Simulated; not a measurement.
# Cu3Pd: the effect of functional

Cu3Pd:

```
CELL_PARAMETERS angstrom
3.61467 0.00000 0.00000
0.00000 3.61467 0.00000
0.00000 0.00000 3.61467
ATOMIC_POSITIONS crystal
Pd 0.00000 0.00000 0.00000
Cu 0.50000 0.50000 0.00000
Cu 0.50000 0.00000 0.50000
Cu 0.00000 0.50000 0.50000
```

The cell isn't the ideal one: volume scaled by 0.94.

Alike in all runs:

* Program: an electronic-structure code
* Task: single point
* Potentials or basis: built-in PAW
* k mesh: 7 × 7 × 7
* Occupations: fermi-dirac, width 0.05 eV
* Spin: no spin polarisation

| functional | cutoff | pressure (GPa) |
| --- | --- | --- |
| LDA | 420 eV (not typed: the program's choice for these potentials) | -0.2 |
| PBEsol | 420 eV (not typed: the program's choice for these potentials) | ? |
| r2SCAN | 500 eV (not typed: the program's choice for these potentials) | 9.3 |

Problem. What does the run with functional PBEsol give?

Solution. Pressure 6.5 GPa.

Caveats: the PAW data sets come from PBE, with cores solved anew for the run's functional, which leaves a small shift of forces and pressure.

Wall time of the runs with 4 atoms in the input: LDA single point, 2.2 s; PBEsol single point, 2.7 s; r2SCAN single point, 5.4 s. They ran on one thread of Intel Xeon at 2.3 GHz. This isn't a like-for-like benchmark. The hosts were shared with other jobs. The program was a development build.
